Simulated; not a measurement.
LaS:

```
La S
1.0
     0.00000    2.92700    2.92700
     2.92700    0.00000    2.92700
     2.92700    2.92700    0.00000
La S
1 1
Direct
  0.00000 0.00000 0.00000
  0.50000 0.50000 0.50000
```

| Item | Value |
| --- | --- |
| Program | unnamed code |
| Task | relaxation of cell and atoms |
| Functional | r2SCAN |
| Potentials or basis | built-in PAW |
| Cutoff | 500 eV (not typed: the program's choice for these potentials) |
| k mesh | 8 × 8 × 8 |
| Occupations | fermi-dirac, width 0.05 eV |
| Spin | no spin polarisation |

At the start: volume 25.08 Å³/atom.

Problem. Where does the relaxation end?

Solution. It ends after 4 steps and the volume is 25.54 Å³/atom (+1.8 %); space group Fm-3m (No. 225, to 0.05 Å).

The path:
```csv
step,energy change (eV),largest force (eV/Å),volume (Å³)
1,0.0000,0.0000,50.15
2,-0.0043,0.0000,51.12
3,-0.0044,0.0000,51.08
4,-0.0046,0.0000,51.08
```

Final structure:
```
CELL_PARAMETERS angstrom
0.00000 2.94491 2.94491
2.94491 0.00000 2.94491
2.94491 2.94491 0.00000
ATOMIC_POSITIONS crystal
La 0.00000 0.00000 0.00000
S 0.50000 0.50000 0.50000
```

Caveat: the magnetic or orbital state may not be the lowest; the plane-wave basis is chosen anew once the cell has moved, so the energies of steps on either side of that aren't comparable; the PAW data sets come from PBE, with cores solved anew for the run's functional, which leaves a small shift of forces and pressure.

Timing: the r2SCAN cell relaxation behind this (2 atoms in its input) needed 12 s of wall time on 2 threads of Arm Neoverse V1, with a peak memory of 0.49 GiB. Launch command: `dft run input.yaml --threads 2 --pin off --max-ram 5632MiB --backend cpu --events-out ev --progress --plain --runs-dir out`. The host was shared, and the program was a development build.
